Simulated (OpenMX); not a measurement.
# SiO2 (Fddd) in OpenMX: reference runs

Aim: a first look at SiO2 with PBE, on the cell as given and on a disturbed one.

Program: OpenMX 3.8.5. These are calculated values, not measurements. Logs are shortened: lines on timing, memory, paths and dates and some standing lists are left out, and cuts for length are marked.

**1. The crystal as given**

Symmetry: Fddd, No. 70, orthorhombic system. Conventional cell: a = 4.719 Å, b = 9.433 Å, c = 14.726 Å, α = 90.00°, β = 90.00°, γ = 90.00°. Around Si (site symmetry 2) lie 4 O at 1.60 to 1.62 Å. Around O (site symmetry 2) lie 2 Si at 1.62 Å. O (site symmetry -1) is surrounded by 2 Si at 1.60 Å.

The cell comes from a database or a generator and needn't be the stable form of this composition.

**2. Single point, PBE**

SiO2.dat reads:

```
System.CurrrentDirectory             ./
System.Name                          SiO2
DATA.PATH                            ./DFT_DATA13
level.of.stdout                      1
level.of.fileout                     0
Species.Number                       2
<Definition.of.Atomic.Species
  Si  Si7.0-s2p2d1           Si_PBE13
  O   O6.0-s2p2d1            O_PBE13
Definition.of.Atomic.Species>

Atoms.Number                         12
Atoms.SpeciesAndCoordinates.Unit     FRAC
<Atoms.SpeciesAndCoordinates
    1  Si    0.9367689200    0.9367689200    0.5632310800   2.000  2.000
    2  Si    0.6867689200    0.6867689200    0.3132310800   2.000  2.000
    3  Si    0.3132310800    0.3132310800    0.6867689200   2.000  2.000
    4  Si    0.5632310800    0.5632310800    0.9367689200   2.000  2.000
    5  O     0.0634396000    0.4365604000    0.0634396000   3.000  3.000
    6  O     0.4365604000    0.0634396000    0.4365604000   3.000  3.000
    7  O     0.8134396000    0.1865604000    0.8134396000   3.000  3.000
    8  O     0.1865604000    0.8134396000    0.1865604000   3.000  3.000
    9  O     0.1250000000    0.6250000000    0.6250000000   3.000  3.000
   10  O     0.6250000000    0.6250000000    0.6250000000   3.000  3.000
   11  O     0.6250000000    0.6250000000    0.1250000000   3.000  3.000
   12  O     0.6250000000    0.1250000000    0.6250000000   3.000  3.000
Atoms.SpeciesAndCoordinates>

Atoms.UnitVectors.Unit               Ang
<Atoms.UnitVectors
     0.0000000000    4.7162571100    7.3627753715
     2.3595806657    0.0000000000    7.3627753715
     2.3595806657    4.7162571100    0.0000000000
Atoms.UnitVectors>

scf.XcType                           GGA-PBE
scf.SpinPolarization                 off
scf.ElectronicTemperature            580.226
scf.energycutoff                     400.0
scf.maxIter                          100
scf.EigenvalueSolver                 band
scf.Kgrid                            7 7 7
scf.Mixing.Type                      rmm-diisk
scf.Init.Mixing.Weight               0.05
scf.Min.Mixing.Weight                0.001
scf.Max.Mixing.Weight                0.3
scf.Mixing.History                   25
scf.Mixing.StartPulay                8
scf.criterion                        1.0e-8
scf.stress.tensor                    on
MD.Type                              nomd
```

Potentials or basis: OpenMX 2013 PBE set, Si7.0-s2p2d1, O6.0-s2p2d1, grid cutoff 400 Ry.

Command:

```
$ openmx SiO2.dat -nt 1 > SiO2.std
```

SiO2.out:

```text
Required cutoff energy (Ryd) for 3D-grids = 400.0000
      Used cutoff energy (Ryd) for 3D-grids = 403.1495, 403.1495, 403.1495
  Num. of grids of a-, b-, and c-axes = 49, 49, 49

  Num.Grid1.    49
  Num.Grid2.    49
  Num.Grid3.    49

  Cell_Volume =   1105.860525218229 (Bohr^3)
  GridVol     =      0.009399659370 (Bohr^3)
  Cell vectors (bohr) of the grid cell (gtv)
    gtv_a =  0.000000000000,  0.181886400604,  0.283951591175
    gtv_b =  0.090999202166,  0.000000000000,  0.283951591175
    gtv_c =  0.090999202166,  0.181886400604,  0.000000000000
    |gtv_a| =  0.337210867049
    |gtv_b| =  0.298176727673
    |gtv_c| =  0.203380228929

***********************************************************

***********************************************************
                  SCF history at MD= 1
***********************************************************

   SCF=   1  NormRD=  1.000000000000  Uele= -39.156730547504
   SCF=   2  NormRD=  4.312378936294  Uele= -38.456391789222
   SCF=   3  NormRD=  4.288608296256  Uele= -38.426368829885
   SCF=   4  NormRD=  2.182151676132  Uele= -35.773301573297
   SCF=   5  NormRD=  1.040402751504  Uele= -34.273829172484
   SCF=   6  NormRD=  0.696605767354  Uele= -33.903394608009
   SCF=   7  NormRD=  0.499828107888  Uele= -33.847120315006
   SCF=   8  NormRD=  0.356247305975  Uele= -33.864751817791
   SCF=   9  NormRD=  0.024184089076  Uele= -33.989350273944
   SCF=  10  NormRD=  0.005328787019  Uele= -33.957354862152
   SCF=  11  NormRD=  0.000649732154  Uele= -33.953303101457
   SCF=  12  NormRD=  0.000417942948  Uele= -33.953600826703
   SCF=  13  NormRD=  0.000082486071  Uele= -33.953594314620
   SCF=  14  NormRD=  0.000005706618  Uele= -33.953597945606
   SCF=  15  NormRD=  0.000003322542  Uele= -33.953595675995
   SCF=  16  NormRD=  0.000000413965  Uele= -33.953595530753
   SCF=  17  NormRD=  0.000000175218  Uele= -33.953595369749
   SCF=  18  NormRD=  0.000000041498  Uele= -33.953595327020
   SCF=  19  NormRD=  0.000000016356  Uele= -33.953595324431

***********************************************************
        Total energy (Hartree) at MD = 1
***********************************************************

  Uele.        -33.953595324431

  Ukin.        102.585665552415
  UH0.       -1892.619514658992
  UH1.           0.462979246892
  Una.        -124.873743215901
  Unl.          27.728023199771
  Uxc0.        -18.841539380805
  Uxc1.        -18.841539380805
  Ucore.      1777.122504040765
  Uhub.          0.000000000000
  Ucs.           0.000000000000
  Uzs.           0.000000000000
  Uzo.           0.000000000000
  Uef.           0.000000000000
  UvdW           0.000000000000
  Utot.       -147.277164596658

  Note:
[... 19 lines left out ...]
  (see also PRB 72, 045121(2005) for the energy contributions)

  Chemical potential (Hartree)      -0.156250000000

***********************************************************
           Eigenvalues (Hartree) of SCF KS-eq.
***********************************************************

   Chemical Potential (Hatree) =  -0.15625000000000
   Number of States            =  64.00000000000000
   Eigenvalues
              Up-spin           Down-spin

   kloop=0
   k1=  -0.42857 k2=  -0.42857 k3=  -0.42857

    1   -0.97622490079436  -0.97622490079436
    2   -0.96203116451684  -0.96203116451684
    3   -0.95401785867241  -0.95401785867241
    4   -0.93523153071392  -0.93523153071392
    5   -0.91860523057067  -0.91860523057067
    6   -0.91514121051186  -0.91514121051186
[... 30 lines left out ...]
   37    0.09267215508554   0.09267215508554
   38    0.10103797698246   0.10103797698246
   [... 118 higher levels ...]

   kloop=1
   k1=  -0.42857 k2=  -0.42857 k3=  -0.28571

    1   -0.98179882053258  -0.98179882053258
    2   -0.96899349794660  -0.96899349794660
    3   -0.94558358213102  -0.94558358213102
    4   -0.92953391669243  -0.92953391669243
    5   -0.91841126411680  -0.91841126411680
    6   -0.91576298705023  -0.91576298705023
[... 30 lines left out ...]
   37    0.08754657642058   0.08754657642058
   38    0.08972862308206   0.08972862308206
   [... 118 higher levels ...]

   [... 169 further k-points ...]

   kloop=171
   k1=   0.00000 k2=  -0.00000 k3=   0.00000

    1   -0.99258802591623  -0.99258802591623
    2   -0.95944766045453  -0.95944766045453
    3   -0.95695596811641  -0.95695596811641
    4   -0.91901939579553  -0.91901939579553
    5   -0.91725700265950  -0.91725700265950
    6   -0.91242347313243  -0.91242347313243
[... 30 lines left out ...]
   37    0.06008490764618   0.06008490764618
   38    0.09236364135127   0.09236364135127
   [... 118 higher levels ...]

***********************************************************
                   Mulliken populations
***********************************************************

  Total spin moment (muB)   0.000000000

                    Up spin      Down spin     Sum           Diff
      1   Si      1.462110087  1.462110087   2.924220174   0.000000000
      2   Si      1.462733892  1.462733892   2.925467784   0.000000000
      3   Si      1.462663971  1.462663971   2.925327942   0.000000000
      4   Si      1.462199926  1.462199926   2.924399852   0.000000000
      5    O      3.269497392  3.269497392   6.538994784   0.000000000
      6    O      3.269421636  3.269421636   6.538843272   0.000000000
      7    O      3.270099280  3.270099280   6.540198560   0.000000000
      8    O      3.270180922  3.270180922   6.540361843   0.000000000
      9    O      3.268018368  3.268018368   6.536036735   0.000000000
     10    O      3.268039960  3.268039960   6.536079920   0.000000000
     11    O      3.267740462  3.267740462   6.535480924   0.000000000
     12    O      3.267294105  3.267294105   6.534588209   0.000000000

 Sum of MulP: up   =    32.00000 down          =    32.00000
              total=    64.00000 ideal(neutral)=    64.00000

  Decomposed Mulliken populations

    1   Si          Up spin      Down spin     Sum           Diff
            multiple
  s           0    0.277698977  0.277698977   0.555397953   0.000000000
   sum over m      0.277698977  0.277698977   0.555397953   0.000000000
  s           1    0.050531437  0.050531437   0.101062875   0.000000000
   sum over m      0.050531437  0.050531437   0.101062875   0.000000000
   sum over m+mul  0.328230414  0.328230414   0.656460828   0.000000000
  px          0    0.193334930  0.193334930   0.386669860   0.000000000
  py          0    0.176787001  0.176787001   0.353574003   0.000000000
  pz          0    0.192937466  0.192937466   0.385874933   0.000000000
   sum over m      0.563059398  0.563059398   1.126118796   0.000000000
  px          1    0.034755880  0.034755880   0.069511760   0.000000000
  py          1    0.040818496  0.040818496   0.081636992   0.000000000
  pz          1    0.036266619  0.036266619   0.072533237   0.000000000
   sum over m      0.111840995  0.111840995   0.223681990   0.000000000
   sum over m+mul  0.674900393  0.674900393   1.349800785   0.000000000
  d3z^2-r^2   0    0.086362764  0.086362764   0.172725528   0.000000000
  dx^2-y^2    0    0.088238367  0.088238367   0.176476734   0.000000000
  dxy         0    0.092890909  0.092890909   0.185781818   0.000000000
  dxz         0    0.094962632  0.094962632   0.189925264   0.000000000
  dyz         0    0.096524609  0.096524609   0.193049217   0.000000000
   sum over m      0.458979280  0.458979280   0.917958561   0.000000000
   sum over m+mul  0.458979280  0.458979280   0.917958561   0.000000000

    2   Si          Up spin      Down spin     Sum           Diff
            multiple
  s           0    0.277658592  0.277658592   0.555317183   0.000000000
   sum over m      0.277658592  0.277658592   0.555317183   0.000000000
  s           1    0.050514408  0.050514408   0.101028816   0.000000000
   sum over m      0.050514408  0.050514408   0.101028816   0.000000000
   sum over m+mul  0.328173000  0.328173000   0.656346000   0.000000000
  px          0    0.194148477  0.194148477   0.388296954   0.000000000
  py          0    0.176381049  0.176381049   0.352762099   0.000000000
  pz          0    0.193025846  0.193025846   0.386051691   0.000000000
   sum over m      0.563555372  0.563555372   1.127110745   0.000000000
  px          1    0.034506127  0.034506127   0.069012254   0.000000000
  py          1    0.040962360  0.040962360   0.081924720   0.000000000
  pz          1    0.036349088  0.036349088   0.072698176   0.000000000
   sum over m      0.111817574  0.111817574   0.223635149   0.000000000
   sum over m+mul  0.675372947  0.675372947   1.350745893   0.000000000
  d3z^2-r^2   0    0.086546462  0.086546462   0.173092925   0.000000000
[... 223 lines left out ...]
   12    O          Up spin      Down spin     Sum           Diff
            multiple
  s           0    0.824919882  0.824919882   1.649839765   0.000000000
   sum over m      0.824919882  0.824919882   1.649839765   0.000000000
  s           1   -0.001001429 -0.001001429  -0.002002858   0.000000000
   sum over m     -0.001001429 -0.001001429  -0.002002858   0.000000000
   sum over m+mul  0.823918454  0.823918454   1.647836907   0.000000000
  px          0    0.840443669  0.840443669   1.680887339   0.000000000
  py          0    0.791555431  0.791555431   1.583110862   0.000000000
  pz          0    0.818341781  0.818341781   1.636683563   0.000000000
   sum over m      2.450340882  2.450340882   4.900681763   0.000000000
  px          1   -0.000385261 -0.000385261  -0.000770523   0.000000000
  py          1   -0.006354229 -0.006354229  -0.012708458   0.000000000
  pz          1   -0.001503929 -0.001503929  -0.003007859   0.000000000
   sum over m     -0.008243420 -0.008243420  -0.016486839   0.000000000
   sum over m+mul  2.442097462  2.442097462   4.884194924   0.000000000
  d3z^2-r^2   0   -0.000475985 -0.000475985  -0.000951970   0.000000000
  dx^2-y^2    0   -0.000011907 -0.000011907  -0.000023814   0.000000000
  dxy         0    0.000339498  0.000339498   0.000678997   0.000000000
  dxz         0    0.000218578  0.000218578   0.000437156   0.000000000
  dyz         0    0.001208004  0.001208004   0.002416008   0.000000000
   sum over m      0.001278189  0.001278189   0.002556378   0.000000000
   sum over m+mul  0.001278189  0.001278189   0.002556378   0.000000000

***********************************************************
       xyz-coordinates (Ang) and forces (Hartree/Bohr)
***********************************************************

<coordinates.forces
  12
    1    Si     3.53937   7.07439  13.79444  -0.000353578337 -0.000145693884  0.003340220146
    2    Si     2.35958   4.71626  10.11305   0.000323865516  0.000436248354  0.003697350033
    3    Si     2.35958   4.71626   4.61250   0.000349757065  0.000142127051 -0.002994655506
    4    Si     3.53937   7.07439   8.29389  -0.000327368841 -0.000437956724 -0.004043602341
    5     O     1.17979   0.59839   3.68139   0.000081302632  0.018614055978 -0.000116655267
    6     O     1.17979   4.11786   3.68139  -0.000546254950 -0.018764231163 -0.000354448449
    7     O     2.35958   7.67278   7.36278   0.000275180229  0.019247192026  0.000335129492
    8     O     2.35958   1.75973   7.36278   0.000256258877 -0.019204417844 -0.000043148653
    9     O     2.94948   3.53719   5.52208   0.000340981430 -0.000328193111  0.003613352707
   10     O     2.94948   5.89532   9.20347  -0.000000198100  0.000280165012 -0.003507371649
   11     O     1.76969   3.53719   9.20347  -0.000123110959 -0.000235956138 -0.003587772353
   12     O     1.76969   5.89532   5.52208  -0.000302751222  0.000367253811  0.003699140394
coordinates.forces>

***********************************************************
       Fractional coordinates of the final structure
***********************************************************

     1     Si     0.93676892000000   0.93676892000000   0.56323108000000
     2     Si     0.68676892000000   0.68676892000000   0.31323108000000
     3     Si     0.31323108000000   0.31323108000000   0.68676892000000
     4     Si     0.56323108000000   0.56323108000000   0.93676892000000
     5      O     0.06343960000000   0.43656040000000   0.06343960000000
     6      O     0.43656040000000   0.06343960000000   0.43656040000000
     7      O     0.81343960000000   0.18656040000000   0.81343960000000
     8      O     0.18656040000000   0.81343960000000   0.18656040000000
     9      O     0.12500000000000   0.62500000000000   0.62500000000000
    10      O     0.62500000000000   0.62500000000000   0.62500000000000
    11      O     0.62500000000000   0.62500000000000   0.12500000000000
    12      O     0.62500000000000   0.12500000000000   0.62500000000000
```

It took 6.7 min on 1 thread of Arm Neoverse V1, shared host; peak memory 1 GiB.

Results:

| Quantity | Value |
| --- | --- |
| Free energy | -4007.6158 eV |
| Pressure | 9.4 GPa |
| Largest force | 0.990 eV/Å |
| Band gap on the k mesh | 6.13 eV, direct |
| Mulliken charges | Si +1.08, +1.07; O -0.54, -0.53 e |

Forces in eV/Å, atoms in the order of the input:
```
Si  -0.018 -0.007  0.172
Si   0.017  0.022  0.190
Si   0.018  0.007 -0.154
Si  -0.017 -0.023 -0.208
O    0.004  0.957 -0.006
O   -0.028 -0.965 -0.018
O    0.014  0.990  0.017
O    0.013 -0.988 -0.002
O    0.018 -0.017  0.186
O    0.000  0.014 -0.180
O   -0.006 -0.012 -0.184
O   -0.016  0.019  0.190
```

Caveat: Mulliken charges move with the basis; an odd mesh through Γ misses points on the zone boundary, where band edges often lie; the basis of atomic orbitals isn't converged, which shifts pressures, moduli and gaps.

[end of part 1 of 2]
